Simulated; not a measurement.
Wanted: the native input for a run.

```
Task                : single point
Functional          : PBE
Potentials or basis : built-in PAW
Cutoff              : 420 eV (not typed: the program's choice for these potentials)
k mesh              : 8 × 8 × 8
Occupations         : gaussian, width 0.027 eV
Spin                : no spin polarisation
```

Crystal: MgTe.

```
Te Mg
1.0
     0.00000    2.97240    2.97240
     2.97240    0.00000    2.97240
     2.97240    2.97240    0.00000
Te Mg
1 1
Direct
  0.50000 0.50000 0.50000
  0.00000 0.00000 0.00000
```

The cell comes from a database or a generator and needn't be the stable form of this composition.

One way to write it, as run:

input.yaml

```yaml
crystal:
  lattice:
    - [0.0, 2.97239522, 2.97239522]
    - [2.97239522, 0.0, 2.97239522]
    - [2.97239522, 2.97239522, 0.0]
  atoms:
    - { symbol: Te, position: [0.5, 0.5, 0.5] }
    - { symbol: Mg, position: [0.0, 0.0, 0.0] }
hamiltonian:
  xc: pbe
  pseudopotentials: { kind: paw }
kpoints:
  mp_grid: { grid: [8, 8, 8] }
scf:
  occupations: { method: gaussian, width: 0.027 }
output:
  forces: true
  stress: true
  eigenvalues: true
```

Potentials or basis: built-in PAW.

The run is started by

```bash
$ dft run input.yaml --threads 2 --pin off --max-ram 5632MiB --backend cpu --events-out ev --progress --plain --runs-dir out
```

Results of the run:

```yaml
Pressure: 0.7 GPa
Band_gap_on_the_k_mesh: 0.46 eV, indirect (least direct gap 2.20 eV)
```

Caveat: spin-orbit coupling is left out, which moves the levels of the heavy elements.

Run time: 0.53 s on 2 threads of Intel(R) Xeon(R) 6975P-C (Granite Rapids) (shared host), peak memory 0.37 GiB.
